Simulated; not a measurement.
## Polymorphs of LaP5

Level of theory: DFT PBE, scalar-relativistic, plane waves, PAW. Settings: cutoff 420 eV, Γ-centred meshes spaced at most about 0.3 Å⁻¹, and about 0.25 Å⁻¹ or finer for metals (2π included), Gaussian smearing. No spin polarisation.

Formation energies are uncorrected and refer to the elements' standard structures at the same level. The references include black phosphorus.

All energies are static (0 K, no zero-point motion). Only the structures computed here compete, so a lower one can exist. The k mesh leaves some 4 meV/atom of noise in the energy of each metallic cell. Kohn–Sham gaps at this level usually fall short of measured ones. The reference form of P is held partly by dispersion forces, which this level lacks.

Invented guesses and database cells were relaxed alike, and ends that match in structure were merged. ΔE counts from the first row. Coordination counts P atoms around La (those within 1.25 times the shortest such distance or 1.15 times the sum of covalent radii; a plus sign parts nearer from farther groups; the shortest distance is added where it is long for a bond; a slash parts the counts of unlike sites). The ends were matched against large subsets of the Crystallography Open Database and the Materials Project, so a missing match doesn't prove that a structure is unreported.

| # | reached from | type and space group | atoms | Å³/atom | coordination | ΔE (meV/atom) | gap on mesh (eV) | in databases |
| --- | --- | --- | --- | --- | --- | --- | --- | --- |
| 1 | a cell as deposited in COD | P2_1/m (No. 11) | 24 | 21.6 | La 8+1/8+2 | 0 | 0.15 | COD |
| 2 | Ca5Mg type (Cm) | Cm (No. 8) | 6 | 18.9 | La 10+2 | 266 | 0.00 | no match |
| 3 | PrGe5 type (Immm) | Immm (No. 71) | 6 | 17.9 | La 10+4 | 279 | 0.00 | no match |
| 4 | random cell | F-43m (No. 216) | 12 | 25.0 | La 6/12+12 from 3.8 Å | 282 | 0.68 | no match |
| 5 | HfPd5 type (Cmmm) | Cmmm (No. 65) | 6 | 18.1 | La 12 | 283 | 0.00 | no match |
| 6 | random cell | R3 (No. 146) | 6 | 24.2 | La 7+6 | 316 | 0.00 | no match |
| 7 | random cell | Fddd (No. 70) | 12 | 20.2 | La 6+4 | 342 | 0.00 | no match |

The lowest: Space group P2_1/m (No. 11), monoclinic, a = 5.596 Å, b = 9.739 Å, c = 9.843 Å, β = 105.2°. La on its first site is surrounded by 8 P at 3.03–3.16 Å and 1 P at 3.51 Å; La on its second site is surrounded by 8 P at 3.01–3.16 Å and 2 P at 3.50 Å; P on a site of symmetry 1 has 3 P at 2.18–2.23 Å, 1 P at 2.98 Å and 1 La at 3.16 Å; P on a second site of symmetry 1 is surrounded by 2 P at 2.19–2.22 Å and 2 La at 3.11–3.16 Å; P on a third site of symmetry 1 has 3 P at 2.19–2.23 Å and 1 La at 3.03 Å; 3 more sites not described. Its energy over the elements is −0.601 eV/atom. It is a structure that the Crystallography Open Database (COD) lists.

Space group P2_1/m (No. 11). a = 5.596 Å, b = 9.739 Å, c = 9.843 Å, α = 90.00°, β = 105.20°, γ = 90.00°
```
atom  site  symmetry       x       y       z
  La    2e         m  0.3495  0.7500  0.5024
  La    2e         m  0.4024  0.7500  0.0425
   P    4f         1  0.9856  0.5971  0.8127
   P    4f         1  0.4272  0.0347  0.6628
   P    4f         1  0.0596  0.4183  0.6888
   P    4f         1  0.3538  0.4559  0.1297
   P    2e         m  0.9562  0.7500  0.1598
   P    2e         m  0.9080  0.7500  0.6383
```

The second: Space group Cm (No. 8), monoclinic, a = 11.246 Å, b = 3.447 Å, c = 6.754 Å, β = 119.8°. La is surrounded by 10 P at 3.02–3.22 Å, 2 La at 3.45 Å and 2 P at 3.51–3.58 Å; P on its first site has 4 P at 2.36–2.43 Å, 1 P at 3.09 Å, 2 La at 3.17 Å, 2 P at 3.26 Å, 3 P at 3.45 Å and 1 La at 3.51 Å; P on its second site is surrounded by 4 P at 2.43–2.50 Å and 3 La at 3.02–3.16 Å; around P on its third site lie 2 P at 2.33 Å, 2 P at 2.50 Å, 2 P at 3.09–3.17 Å and 2 La at 3.15 Å; 2 more sites not described. Counting P atoms around La, the first has La 8+1/8+2 and the second has La 10+2. The first and the second both hold P–P nets. Cells relaxed within their symmetry can be saddle points. Some structure types and database cells were kept out of the candidates from the start, so a known form may be missing.
